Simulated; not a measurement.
CaCuO2 (P4/mmm)

Theory: DFT PBE+U, scalar-relativistic, plane waves, PAW.

Plane waves to 420 eV, a k mesh through Γ of 12×12×14 on the computed 4-atom cell and Gaussian smearing (0.10 eV); U_eff Cu 4.00 eV on the d shells (Löwdin-orthogonalised atomic orbitals); no spin polarisation.

The structure is relaxed at this level of theory with its symmetry kept. Whether it is the stable form of this composition wasn't checked.

Space group P4/mmm (No. 123). a = 3.891 Å, b = 3.891 Å, c = 3.202 Å, α = 90.00°, β = 90.00°, γ = 90.00°
| atom | site | symmetry | x | y | z |
| --- | --- | --- | --- | --- | --- |
| Ca | 1d | 4/mmm | 0.5000 | 0.5000 | 0.5000 |
| Cu | 1a | 4/mmm | 0.0000 | 0.0000 | 0.0000 |
| O | 2f | mmm. | 0.0000 | 0.5000 | 0.0000 |

Q: Density of states at the Fermi level?

A: 0.69 states/eV per cell.

Q: Löwdin character within 0.5 eV of the Fermi level?

A: O 2p 48 %, Cu 3d 42 %.

Q: Bulk modulus?

A: 109 GPa.

Q: Its pressure derivative?

A: 4.2.

Q: Bader charges (e)?

A: Ca (1 in the cell) 1.55, Cu (1 in the cell) 0.85, O (2 in the cell) -1.20.

Spin polarisation was left out, and a magnetic state may lie lower.

A ferromagnetic start lost its moments in a first run, so spin was left out; other magnetic orders weren't tried.

Cost: 9 runs of about 13 core-minutes in all, on Arm Neoverse V2 (shared hosts).